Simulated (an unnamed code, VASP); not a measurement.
# Cross-check of Te2Mo between VASP and the unnamed code

Aim: how closely do two programs agree when they are given the same cell, functional and k mesh? The cell is taken from a series of runs on this material, whose earlier steps may have relaxed, scaled, displaced or heated it; both programs get it as it stands.

Main program and level: unnamed code; plane waves, with VASP 6.6.1 beside it; r2SCAN.

**1. Starting point**

The cell holds 12 atoms: 8 Te and 4 Mo. Its edges and angles: a = 3.436 Å, b = 3.436 Å, c = 70.500 Å, α = 90.0°, β = 90.0°, γ = 120.0°. It derives from Te2Mo. Vacuum lies along c.

**2. VASP: single point, r2SCAN**

With cell and atoms fixed, the geometry can't cause a difference; cores, projectors, grids and the points listed under the comparison can.

Lines of VASP's logs that name or quote its potential files are left out.

Contents of INCAR:

```
SYSTEM = Te2Mo
PREC = Accurate
ENCUT = 440
EDIFF = 1E-06
NELM = 300
ISMEAR = 0
SIGMA = 0.01
LREAL = .FALSE.
ALGO = Normal
METAGGA = R2SCAN
LASPH = .TRUE.
NBANDS = 64
LORBIT = 11
LWAVE = .FALSE.
LCHARG = .FALSE.
ISIF = 2
LDIPOL = .TRUE.
IDIPOL = 3
DIPOL = 0.5 0.5 0.5
LVHAR = .TRUE.
GGA_COMPAT = .FALSE.
EFERMI = MIDGAP
NELMDL = -8
LMIXTAU = .TRUE.
KPAR = 2
AMIX = 0.1
BMIX = 1E-04
```

Contents of POSCAR:

```
Te2Mo
1.0
    3.4364759577      0.0000000000      0.0000000000
   -1.7182379789      2.9760754789      0.0000000000
    0.0000000000      0.0000000000     70.5000000000
Te Mo
8 4
Direct
    0.3333333332      0.6666666666      0.3323886752
    0.3333333332      0.6666666666      0.3839389242
    0.6666666666      0.3333333332      0.4270085572
    0.6666666666      0.3333333332      0.4784922028
    0.3333333332      0.6666666666      0.5215077972
    0.3333333332      0.6666666666      0.5729914428
    0.6666666666      0.3333333332      0.6160610758
    0.6666666666      0.3333333332      0.6676113248
    0.6666666666      0.3333333332      0.3581347587
    0.3333333332      0.6666666666      0.4527494713
    0.6666666666      0.3333333332      0.5472505287
    0.3333333332      0.6666666666      0.6418652413
```

Contents of KPOINTS:

```
Automatic mesh
0
Gamma
6 6 1
0 0 0
```

Potentials, in the order of the species: Te and Mo_sv (PBE family, release 64).

Command:

```sh
mpirun -np 2 vasp_std
```

Numbers of over 12 decimals in the logs are rounded to 6 here.

Output:

```text
[banner, memory and clock lines left out]
running    2 mpi-ranks, on    1 nodes
 distrk:  each k-point on    1 cores,    2 groups
 distr:  one band on    1 cores,    1 groups

 POSCAR found type information on POSCAR TeMo
 POSCAR found :  2 types and      12 ions
|                                                                             |
|               ----> ADVICE to this user running VASP <----                  |
|                                                                             |
|     You enforced a specific xc type in the INCAR file but a different       |
|     [... a line on the potential file left out ...]
|     I HOPE YOU KNOW WHAT YOU ARE DOING!                                     |
|                                                                             |

 LDA part: xc-table for (None), standard interpolation
|                                                                             |
|           W    W    AA    RRRRR   N    N  II  N    N   GGGG   !!!           |
|           W    W   A  A   R    R  NN   N  II  NN   N  G    G  !!!           |
|           W    W  A    A  R    R  N N  N  II  N N  N  G       !!!           |
|           W WW W  AAAAAA  RRRRR   N  N N  II  N  N N  G  GGG   !            |
|           WW  WW  A    A  R   R   N   NN  II  N   NN  G    G                |
|           W    W  A    A  R    R  N    N  II  N    N   GGGG   !!!           |
|                                                                             |
|     One of the lattice vectors is very long (>50 A), but AMIN is rather     |
|     large. This can spoil convergence since charge sloshing might occur     |
|     along the long lattice vector. If problems with convergence are         |
|     observed, try to decrease AMIN to a smaller value (e.g. 0.01).          |
|     Note: This warning only applies if the self-consistency cycle is        |
|     used.                                                                   |
|                                                                             |

 POSCAR, INCAR and KPOINTS ok, starting setup
 FFT: planning ... GRIDC
 FFT: planning ... GRID_SOFT
 FFT: planning ... GRID
 WAVECAR not read
 entering main loop
       N       E                     dE             d eps       ncg     rms          rms(c)
DAV:   1     0.511293298267E+03    0.51129E+03   -0.47877E+04  1136   0.115E+03
DAV:   2    -0.279548303501E+03   -0.79084E+03   -0.77446E+03  1152   0.280E+02
DAV:   3    -0.339315768178E+03   -0.59767E+02   -0.58676E+02  1080   0.684E+01
DAV:   4    -0.341776104361E+03   -0.24603E+01   -0.24347E+01  1248   0.129E+01
DAV:   5    -0.341834327669E+03   -0.58223E-01   -0.58042E-01  1176   0.220E+00
DAV:   6    -0.341836149114E+03   -0.18214E-02   -0.18201E-02  1288   0.351E-01
DAV:   7    -0.341836183826E+03   -0.34712E-04   -0.34708E-04  1176   0.539E-02
DAV:   8    -0.341836185332E+03   -0.15062E-05   -0.15050E-05  1112   0.909E-03    0.372E+01
DAV:   9    -0.318853360855E+03    0.22983E+02   -0.27309E+00   904   0.902E+00    0.285E+01
DAV:  10    -0.308881640050E+03    0.99717E+01   -0.10915E+01   936   0.162E+01    0.112E+01
DAV:  11    -0.308345988320E+03    0.53565E+00   -0.11604E+00  1040   0.424E+00    0.657E+00
DAV:  12    -0.310461685617E+03   -0.21157E+01   -0.10780E+00  1064   0.443E+00    0.377E+00
DAV:  13    -0.310400309255E+03    0.61376E-01   -0.35906E-01   976   0.281E+00    0.290E+00
DAV:  14    -0.310251487535E+03    0.14882E+00   -0.10483E-01  1104   0.137E+00    0.247E+00
[...]
DAV:  21    -0.310383615052E+03    0.16488E-02   -0.48483E-04  1016   0.105E-01    0.966E-02
DAV:  22    -0.310386688116E+03   -0.30731E-02   -0.19741E-03   928   0.201E-01    0.885E-02
DAV:  23    -0.310386824718E+03   -0.13660E-03   -0.23135E-04  1016   0.667E-02    0.459E-02
DAV:  24    -0.310386871031E+03   -0.46312E-04   -0.39321E-05   992   0.337E-02    0.313E-02
DAV:  25    -0.310386885682E+03   -0.14652E-04   -0.15512E-05   832   0.188E-02    0.276E-02
DAV:  26    -0.310386887579E+03   -0.18965E-05   -0.71054E-06  1016   0.149E-02    0.199E-02
DAV:  27    -0.310386892788E+03   -0.52086E-05   -0.27652E-06   744   0.676E-03    0.855E-03
DAV:  28    -0.310386892806E+03   -0.18632E-07   -0.10669E-06   592   0.522E-03
   1 F= -.31038689E+03 E0= -.31038689E+03  d E =0.000000E+00
```

OUTCAR, selected parts (step 2):

```text
ion  position               nearest neighbor table
   1  0.333  0.667  0.332-   9 2.69   9 2.69   9 2.69   2 3.63
   2  0.333  0.667  0.384-   9 2.69   9 2.69   9 2.69   3 3.63   3 3.63   3 3.63   1 3.63
   3  0.667  0.333  0.427-  10 2.69  10 2.69  10 2.69   2 3.63   2 3.63   2 3.63   4 3.63
   4  0.667  0.333  0.478-  10 2.69  10 2.69  10 2.69   5 3.62   5 3.62   5 3.62   3 3.63
   5  0.333  0.667  0.522-  11 2.69  11 2.69  11 2.69   4 3.62   4 3.62   4 3.62   6 3.63
   6  0.333  0.667  0.573-  11 2.69  11 2.69  11 2.69   7 3.63   7 3.63   7 3.63   5 3.63
   7  0.667  0.333  0.616-  12 2.69  12 2.69  12 2.69   6 3.63   6 3.63   6 3.63   8 3.63
   8  0.667  0.333  0.668-  12 2.69  12 2.69  12 2.69   7 3.63
   9  0.667  0.333  0.358-   1 2.69   1 2.69   1 2.69   2 2.69   2 2.69   2 2.69
  10  0.333  0.667  0.453-   3 2.69   3 2.69   3 2.69   4 2.69   4 2.69   4 2.69
  11  0.667  0.333  0.547-   6 2.69   6 2.69   6 2.69   5 2.69   5 2.69   5 2.69
  12  0.333  0.667  0.642-   8 2.69   8 2.69   8 2.69   7 2.69   7 2.69   7 2.69

  LATTYP: Found a hexagonal cell.
 ALAT       =     3.4364759577
 C/A-ratio  =    20.5152024538

 Subroutine GETGRP returns: Found 12 space group operations
 (whereof 12 operations were pure point group operations)

The static configuration has the point symmetry D_3d.

 Found      7 irreducible k-points:

   k-points           NKPTS =      7   k-points in BZ     NKDIM =      7   number of bands    NBANDS=     64

   dimension x,y,z NGX =    24 NGY =   24 NGZ =  486
   dimension x,y,z NGXF=    48 NGYF=   48 NGZF=  972

   ENCUT  =  440.0 eV  32.34 Ry    5.69 a.u.   5.88  5.88120.58*2*pi/ulx,y,z

   NELECT =     104.0000    total number of electrons

 k-points in reciprocal lattice and weights: Automatic mesh
   0.00000000  0.00000000  0.00000000       0.028
   0.16666667 -0.00000000  0.00000000       0.167
   0.33333333 -0.00000000  0.00000000       0.167
   0.50000000  0.00000000  0.00000000       0.083
   0.16666667  0.16666667  0.00000000       0.167
   0.33333333  0.16666667  0.00000000       0.333
   0.33333333  0.33333333  0.00000000       0.056

 dipolmoment           0.000000      0.000000      0.000000 electrons x Angstroem

 average (electrostatic) potential at core
       1 -98.6492       2 -98.6669       3 -98.6792       4 -98.6777       5 -98.6777
       6 -98.6792       7 -98.6669       8 -98.6492       9 -86.0917      10 -86.0890
      11 -86.0890      12 -86.0917

 E-fermi :   1.0835

 k-point     1 :       0.0000    0.0000    0.0000
  band No.  band energies     occupation
    ...
     48      -0.4386      2.00000
     49      -0.4386      2.00000
     50       0.6434      2.00000
     51       0.6787      2.00000
     52       0.7046      2.00000
     53       3.7703      0.00000
     54       3.7703      0.00000
     55       3.8081      0.00000
     56       3.8081      0.00000
     57       3.8743      0.00000
    ...

 k-point     2 :       0.1667   -0.0000    0.0000
  band No.  band energies     occupation
    ...
     48      -0.4558      2.00000
     49      -0.4533      2.00000
     50       0.1193      2.00000
     51       0.1922      2.00000
     52       0.3176      2.00000
     53       2.6716      0.00000
     54       2.7195      0.00000
     55       2.8280      0.00000
     56       2.8943      0.00000
     57       3.0172      0.00000
    ...

 k-point     3 :       0.3333   -0.0000    0.0000
  band No.  band energies     occupation
    ...
     48      -0.6319      2.00000
     49      -0.3324      2.00000
     50      -0.2357      2.00000
     51      -0.1413      2.00000
     52      -0.0876      2.00000
     53       1.8802      0.00000
     54       2.0096      0.00000
     55       2.2108      0.00000
     56       2.2176      0.00000
     57       2.3173      0.00000
    ...

  Total       14.1164247     14.1164248     10.4772401     -0.0000000      0.0000000      0.0000000
  in kB       31.3681518     31.3681518     23.2815081     -0.0000000      0.0000000      0.0000000
  external PRESSURE =      28.6726039 kB  Pullay stress =       0.0000000 kB

  energy-cutoff  :      440.00
  volume of cell :      721.02
      direct lattice vectors                 reciprocal lattice vectors
     3.436475958  0.000000000  0.000000000     0.290995779  0.168006492  0.000000000
    -1.718237979  2.976075479  0.000000000     0.000000000  0.336012983  0.000000000
     0.000000000  0.000000000 70.500000000     0.000000000  0.000000000  0.014184397

 POSITION                                       TOTAL-FORCE (eV/Angst)
 -----------------------------------------------------------------------------------
     -0.00000      1.98405     23.43340         0.000000      0.000000     -0.315338
     -0.00000      1.98405     27.06769         0.000000     -0.000000     -0.112587
      1.71824      0.99203     30.10410        -0.000000     -0.000000      0.073696
      1.71824      0.99203     33.73370         0.000000     -0.000000     -0.082436
     -0.00000      1.98405     36.76630        -0.000000      0.000000      0.082436
     -0.00000      1.98405     40.39590         0.000000     -0.000000     -0.073696
      1.71824      0.99203     43.43231        -0.000000      0.000000      0.112587
      1.71824      0.99203     47.06660        -0.000000     -0.000000      0.315338
      1.71824      0.99203     25.24850         0.000000     -0.000000     -0.091807
     -0.00000      1.98405     31.91884        -0.000000     -0.000000     -0.003803
      1.71824      0.99203     38.58116         0.000000     -0.000000      0.003803
     -0.00000      1.98405     45.25150        -0.000000     -0.000000      0.091807
 -----------------------------------------------------------------------------------
    total drift:                                0.000002      0.000003     -0.000000

  FREE ENERGIE OF THE ION-ELECTRON SYSTEM (eV)
  ---------------------------------------------------
  free  energy   TOTEN  =      -310.3868928062 eV

  energy  without entropy=     -310.3868928062  energy(sigma->0) =     -310.38689281

 vacuum level on the upper side and lower side of the slab         5.350         5.350

 total charge
# of ion       s       p       d       tot
------------------------------------------
    1        1.392   2.039   0.070   3.501
    2        1.397   2.036   0.076   3.510
    3        1.397   2.036   0.077   3.510
    4        1.397   2.037   0.077   3.511
    5        1.397   2.037   0.077   3.511
    6        1.397   2.036   0.077   3.510
    7        1.397   2.036   0.076   3.510
    8        1.392   2.039   0.070   3.501
    9        2.254   6.163   4.008  12.425
   10        2.255   6.163   4.014  12.431
   11        2.255   6.163   4.014  12.431
   12        2.254   6.163   4.008  12.425
--------------------------------------------------
tot         20.187  40.948  16.643  77.778

[... 3 further parts left out ...]
```

This run has no spin polarisation, so a moment on Mo, if there is one, isn't seen.

(Continued in part 2 of 2.)

[Lines on the potential files, build, host, timing and source positions are cut from VASP's logs without a mark.]

[Logs are printed without paths, hosts, clocks, repeated set-up lines and the standing remarks that a program may print on its own settings, such as how far it seeks lower states.]

[Hosts, paths, dates, database ids (printed as entryN), source tags and the programs' standing remarks are cut or masked in the printed files.]

[VASP runs that did not converge can be left out without a line of their own.]
